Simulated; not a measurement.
# KBr (Fm-3m): notebook, part 3 of 3

Earlier steps stand in the parts before.

## 5. Berry-phase polarisation, PBE

input.yaml

```yaml
crystal:
  lattice: { a: 6.6, b: 6.6, c: 6.6, alpha: 90.0, beta: 90.0, gamma: 90.0 }
  space_group: 225
  reduce_to_primitive: true
  atoms:
    - { symbol: Br, wyckoff: "4b", position: [0.5, 0.0, 0.0] }
    - { symbol: K, wyckoff: "4a", position: [0.0, 0.0, 0.0] }
hamiltonian:
  xc: pbe
  pseudopotentials: { kind: nc }
kpoints:
  mp_grid: { grid: [7, 7, 7] }
scf:
  occupations: { method: fixed }
output:
  forces: true
  stress: true
  polarization: {}
```

Potentials or basis: NC.

Command:

```sh
dft run input.yaml --threads 1 --pin off --max-ram 2560MiB --backend cpu --events-out ev --progress --plain --runs-dir out
```

The program printed:

```text
Warning: RAYON_NUM_THREADS=1 ignored (pool sized by the plan → 1); use --threads N
crystal.space_group: 225 is read as Fm-3m: the typed cell holds Br4K4 (Br 4b, K 4a). Least distances (Å): Br–Br 4.667, Br–K 3.300, K–K 4.667
crystal.space_group generates its sites in this order, which a site index counts, at these fractional coordinates of the primitive cell where crystal.reduce_to_primitive is true, and else of the cell that is read (crystal.supercell repeats the list replica by replica, and crystal.defects acts on that): 0: Br [0.500000, 0.500000, 0.500000]; 1: K [0.000000, 0.000000, 0.000000];
Engine: dft, aarch64-unknown-linux-gnu
Pseudopotentials: kind: nc
Pseudopotential: Br, nc, valence charge 7, recommended cutoff 625.861884 eV (normal), Br.nc.paw
Pseudopotential: K, nc, valence charge 9, recommended cutoff 850 eV (normal), K.nc.paw
Functional definition: PBE
  parameter kappa = 0.804
  parameter beta = 0.06672455060314922
  exchange = pbe_x(kappa = kappa, mu = beta*pi^2/3)
  correlation = pbe_c(beta = beta)
Crystal: 2 atoms, lattice volume = 71.874 Å³
Basis set: ecut = 850 eV, 4015 PW (Γ), exchange–correlation on 90×90×90 points (8 copies of the dense FFT grid, shifted against one another)
Bands: 12, of which v1, the nominal top of the filled ones, is band 8 counted from 1 (7 counted from 0)
Symmetry: 48 space group operations
Space group: Fm-3m (ITA 225), of the structure as read, at distance tolerance 4.2e-5 Å
k-points: 20 of 343
Non-local potential: Br, projectors of the file, l = 0: 2, l = 1: 2, l = 2: 2
Non-local potential: K, projectors of the file, l = 0: 2, l = 1: 2, l = 2: 2
Initial density: superposition of atomic densities (chi_scale 0.1, normalization cell, long waves kept (reshape's long-wave potential 0.00 eV rms))
Initial wavefunctions: pseudopotential atomic-orbital guess
Functional: x = pbe(κ = 0.804, μ = 0.2195149727645171), c = pbe(β = 0.06672455060314922)
SCF iter   1: F=—  HF=-1306.164949 eV  |F-HF|=—  |Δ(HF+E_count)|=         —  Δρ=3.53e-2  dr2=1.45e0  ethr=3.10e-3  ⟨swp⟩=6.0  Hψ=1526  notcnv=0  defer=31
preconditioner: auto → none  [insulator: Δε(μ)=3.404 eV  Ē_g=14.773 eV  n_scr=14 (ndim 8)  ℏωp=16.4 eV  f_vac=0.000  ε∞_Penn≈2.2]
SCF iter   2: F=—  HF=-1305.529742 eV  |F-HF|=—  |Δ(HF+E_count)|=   6.35e-1  Δρ=7.92e-3  dr2=7.40e-2  ethr=3.10e-3  ⟨swp⟩=3.9  Hψ=737  notcnv=0  defer=34
SCF iter   3: F=—  HF=-1305.522638 eV  |F-HF|=—  |Δ(HF+E_count)|=   7.10e-3  Δρ=3.78e-3  dr2=9.87e-3  ethr=4.63e-4  ⟨swp⟩=3.6  Hψ=439  notcnv=0  defer=38
SCF iter   4: F=—  HF=-1305.526948 eV  |F-HF|=—  |Δ(HF+E_count)|=   4.31e-3  Δρ=1.22e-3  dr2=1.83e-3  ethr=6.17e-5  ⟨swp⟩=2.8  Hψ=323  notcnv=0  defer=39
SCF iter   5: F=—  HF=-1305.527697 eV  |F-HF|=—  |Δ(HF+E_count)|=   7.50e-4  Δρ=1.89e-4  dr2=5.04e-5  ethr=1.14e-5  ⟨swp⟩=3.9  Hψ=471  notcnv=0  defer=38
SCF iter   6: F=—  HF=-1305.527717 eV  |F-HF|=—  |Δ(HF+E_count)|=   1.91e-5  Δρ=2.14e-5  dr2=3.42e-7  ethr=3.15e-7  ⟨swp⟩=2.2  Hψ=426  notcnv=0  defer=38
SCF iter   7: F=-1305.527717 eV  HF=-1305.527717 eV  |F-HF|=3.77e-9  |Δ(HF+E_count)|=   5.96e-8  Δρ=3.13e-6  dr2=6.81e-9  ethr=6.25e-10  ⟨swp⟩=11.1  Hψ=1938  notcnv=0
SCF 1 converged in 7 iterations: F = -1305.527717 eV  dr2 = 6.81e-9
NSCF: frozen V_eff on 23 k-points
SCF converged after 7 iterations
Free energy (F): -1305.527717 eV
Harris-Foulkes:  -1305.527717 eV  (|F-HF|=3.77e-9)
Internal energy: -1305.527717 eV  (E = F + TS)
E sigma→0 (E₀):  -1305.527717 eV
Fermi energy:    1.121320 eV
--- Per-component energies (eV) ---
  E_band       = -132.691520
  E_kinetic    = 393.370467
  E_local      = -976.102850  (includes V_loc(G=0)·N_el)
  E_nonlocal   = 183.229514
  E_hartree    = 261.355315
  E_xc         = -367.394317
  E_vxc        = -255.899251  (∫ρ·V_xc dr)
  E_ewald      = -799.985846
  E_smearing   = -0.000000  (= −TS)
  E_closure    = -0.000000  (closes the sum)
  Σ components = -1305.527717   (vs F -1305.527717, Δ=0.00e0)
--- Forces (eV/Å), atoms counted from 1 ---
  atom   1  Br    -0.00000000    -0.00000000     0.00000000
  atom   2  K      0.00000000     0.00000000     0.00000000
  max |Σ_I F_I| component: 5.24e-30 eV/Å
--- Stress (GPa, compression-positive) ---
        0.715516      -0.000000      -0.000000
       -0.000000       0.715516       0.000000
       -0.000000       0.000000       0.715516
  P = ⅓ Tr σ = 0.7155 GPa (7.155 kbar)
--- Band table (eV; the first three rows and the last of 20) ---
  k-point 0: bands = ["-26.6567", "-11.1719", "-10.1334", "-10.1334", "-10.1334", "1.1213", "1.1213", "1.1213", "5.5559", "8.7262", "8.7262", "8.7262"]
  k-point 1: bands = ["-26.6556", "-11.2109", "-10.1344", "-10.1344", "-10.0813", "0.8395", "1.0542", "1.0542", "6.0556", "8.6059", "8.9655", "8.9655"]
  k-point 2: bands = ["-26.6533", "-11.2877", "-10.1367", "-10.1367", "-9.9745", "0.3279", "0.9112", "0.9112", "7.0491", "8.6806", "9.6213", "9.6213"]
  k-point 19: bands = ["-26.6495", "-11.1860", "-10.2001", "-10.1763", "-10.0326", "0.4478", "0.4966", "0.7033", "8.1748", "8.9052", "9.4555", "10.1585"]
--- Formal polarisation (Berry phase): one branch of a lattice of values; only differences between neighbouring runs are physical ---
  axis  mesh            electronic          ionic      p = total  spread (rad)  least overlap  resolved gap  δp at fixed H ≤   (phases in cycles; p mod 1; gap in eV; gap and δp judge the states as solved, not the mesh's step, its correction or the SCF's stop)
  b1    7×7×7           0.00000000     3.50000000     3.50000000      0.000000         0.9562        4.4346           1.5e-6
  b2    7×7×7           0.00000000     3.50000000     3.50000000      0.000000         0.9562        4.4346           1.5e-6
  b3    7×7×7           0.00000000     3.50000000     3.50000000      0.000000         0.9562        4.4346           1.5e-6
  quantum along a1:   0.06493175 e/Å² =   104.032136 µC/cm²
  quantum along a2:   0.06493175 e/Å² =   104.032136 µC/cm²
  quantum along a3:   0.06493175 e/Å² =   104.032136 µC/cm²
  P = (  0.32139578,   0.32139578,   0.32139578) e/Å² = (  514.932802,   514.932802,   514.932802) µC/cm²  (mod the quanta)
```

Wall time 7 s (1 thread of Arm Neoverse V1, shared host); peak memory 0.45 GiB.

Results:

```
Free energy            : -1305.5277 eV
Pressure               : 0.7 GPa
Band gap on the k mesh : 4.43 eV, direct
```

Caveat: odd divisions of the mesh miss points on the zone boundary, where band edges often lie, so the gap on the mesh can be too wide. Expect the measured gap to be larger: semilocal functionals such as PBE lack the derivative discontinuity.

## 6. Summary

| task | level | potentials or basis | spin | cell | cutoff (eV) | smearing | other keys | gap on the mesh (eV) | pressure (GPa) |
| --- | --- | --- | --- | --- | --- | --- | --- | --- | --- |
| projected density of states | PBEsol | PseudoDojo stringent (PBEsol files) | SOC, no magnetisation | as given | 1034 | fermi-dirac 0.1 eV | - | 4.12 | -0.3 |
| Born charges and dielectric tensor | revPBE+D3(BJ) | PseudoDojo standard (PBE files) | off | volume scaled by 1.08 | 1007 | fixed | basis.xc_grid = 2; hamiltonian.dispersion = d3bj; accuracy = high | 4.53 | - |
| Berry-phase polarisation | PBE | NC | off | as given | 850 | fixed | - | 4.43 | 0.7 |

Alike in all rows: k mesh 7 × 7 × 7.

Caveats: odd divisions of the mesh miss points on the zone boundary, where band edges often lie, so the gap on the mesh can be too wide; the potentials were made for another functional, which shifts forces and pressure (some runs).

Total energies depend on the potentials used, so only differences within one code and one set of settings carry meaning.
